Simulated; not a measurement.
Density of states of RbMnF$_{3}$ (Pm-3m, a = 4.234 Å, b = 4.234 Å, c = 4.234 Å, α = 90.00°, β = 90.00°, γ = 90.00°), in states per eV and primitive cell, averaged over bins of 0.5 eV. Level of theory: DFT r2SCAN, scalar-relativistic, plane waves, PAW.

Plane waves to 500 eV, a k mesh through Γ of 6×6×6 on the computed 5-atom cell and Gaussian smearing (0.02 eV); collinear spin from starting moments 0 4.68 0 0 0 μB.

The cell is relaxed at this level. The states (both spins) are summed by tetrahedra on a 9×9×9 mesh at the self-consistent density. Energies are bin centres; the table starts no lower than −8 eV and ends at 6 eV, or lower where the solved bands end.

The gap is 2.39 eV at this level, with the zero inside it.

```
E − E_F (eV) total F 2p down F 2p up Mn 3d down Mn 3d up Rb 5s up Mn 4s up Rb 5s down Mn 4s down
       -7.80   4.15       0.73     2.92        0.02      0.34      0.01      0.00        0.00        0.04
       -7.30   7.00       4.51     1.74        0.26      0.26      0.04      0.00        0.03        0.00
       -6.80   6.03       2.50     2.89        0.09      0.32      0.02      0.00        0.04        0.00
       -6.30  10.63       5.18     5.10        0.06      0.09      0.01      0.00        0.02        0.00
       -5.80   4.17       3.01     1.11        0.01      0.00      0.00      0.00        0.00        0.00
       -5.30   0.00       0.00     0.00        0.00      0.00      0.00      0.00        0.00        0.00
       -4.80   0.00       0.00     0.00        0.00      0.00      0.00      0.00        0.00        0.00
       -4.30   0.00       0.00     0.00        0.00      0.00      0.00      0.00        0.00        0.00
       -3.80   1.13       0.00     0.06        0.00      1.07      0.00      0.00        0.00        0.00
       -3.30   5.06       0.00     0.61        0.00      4.42      0.01      0.00        0.00        0.00
       -2.80   1.36       0.00     0.14        0.00      1.17      0.00      0.01        0.00        0.00
       -2.30   0.92       0.00     0.17        0.00      0.72      0.00      0.01        0.00        0.00
       -1.80   0.95       0.00     0.24        0.00      0.69      0.00      0.01        0.00        0.00
       -1.30   0.57       0.00     0.18        0.00      0.39      0.00      0.00        0.00        0.00
       -0.80   0.00       0.00     0.00        0.00      0.00      0.00      0.00        0.00        0.00
       -0.30   0.00       0.00     0.00        0.00      0.00      0.00      0.00        0.00        0.00
        0.20   0.00       0.00     0.00        0.00      0.00      0.00      0.00        0.00        0.00
        0.70   0.00       0.00     0.00        0.00      0.00      0.00      0.00        0.00        0.00
        1.20   0.01       0.00     0.00        0.00      0.00      0.00      0.00        0.00        0.00
        1.70   0.40       0.00     0.00        0.33      0.00      0.03      0.02        0.00        0.00
        2.20   4.42       0.13     0.01        4.07      0.00      0.05      0.03        0.02        0.01
        2.70   2.53       0.08     0.01        2.12      0.00      0.07      0.05        0.06        0.04
        3.20   1.82       0.06     0.02        1.30      0.00      0.09      0.08        0.07        0.08
        3.70   1.54       0.10     0.03        0.90      0.00      0.11      0.14        0.09        0.06
        4.20   1.38       0.09     0.06        0.49      0.00      0.13      0.30        0.15        0.04
        4.70   1.17       0.03     0.05        0.02      0.00      0.07      0.29        0.24        0.06
        5.20   2.35       0.05     0.03        0.04      0.00      0.24      0.12        0.25        0.20
        5.70   3.66       0.07     0.03        0.06      0.00      0.31      0.08        0.17        0.33
```

The columns after the total are the main Löwdin projections on the occupied valence shells of the potentials; 5 others are left out. The rest of the total lies in those, in shells that are empty in the free atom, which aren't projected, and between the atoms.

The state reached may not be the lowest one. The cell holds one magnetic atom, so it can only be ferromagnetic; an antiferromagnetic order may lie lower.

Only this magnetic start was tried.

Whether RbMnF3 exists in this form wasn't checked. Symmetry holds off the tilts and polar distortions that many cubic perovskites undergo.

Cost: 1 run of about 1.3 core-minutes, on Arm Neoverse V1 (shared hosts).